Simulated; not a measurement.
# Trends among crystals of one structure type (Pm-3m)

All 4 crystals share space group Pm-3m (No. 221) and the same kinds of sites, 2 atoms in the primitive cell. They are database entries and needn't be the stable phases. The set is a selection: crystals with unstable modes on a coarse mesh or in a metal were left out. Cells are relaxed by PAW under the functional.

Quantity: harmonic phonons by finite displacements (no LO-TO term; negative means unstable), on a 2×2×2 q mesh. Level: PBEsol, all-electron LAPW, scalar-relativistic.

| crystal | cell (conventional) | k mesh | smearing (eV) | highest mode (cm⁻¹) | lowest at X (cm⁻¹) | lowest at M (cm⁻¹) | lowest at R (cm⁻¹) | highest at Γ (cm⁻¹) |
| --- | --- | --- | --- | --- | --- | --- | --- | --- |
| MgTl | a = 3.621 Å | 10×10×10 | 0.08 | 179 | 44.4 | 32.6 | 54.2 | 149 |
| CaPd | a = 3.470 Å | 10×10×10 | 0.05 | ? | ? | ? | ? | ? |
| RbCl | a = 3.886 Å | 6×6×6 | none | 155 | 49.5 | 44.5 | 78.2 | 100 |
| RbBr | a = 4.070 Å | 6×6×6 | none | 97.8 | 48.4 | 44.5 | 72.5 | 75.2 |

**Question.** What did the calculation give for CaPd?

**Answer.** highest mode = 230 cm⁻¹, lowest at X = 76.0 cm⁻¹, lowest at M = 38.4 cm⁻¹, lowest at R = 69.8 cm⁻¹, highest at Γ = 160 cm⁻¹.

Limits of these numbers: responses of metals move with mesh and smearing (MgTl, CaPd); no spin-orbit coupling on heavy atoms (MgTl).

Timing: 4 of the runs behind this (PBEsol phonon) took 2.7 to 18 min of wall time each, on one thread of Arm Neoverse V1 or Arm Neoverse V2. Launch command: `dft run input.yaml --threads 1 --pin off --max-ram 3072MiB --backend cpu --events-out ev --progress --plain --runs-dir out`. The hosts were shared with other jobs. The program was a development build.
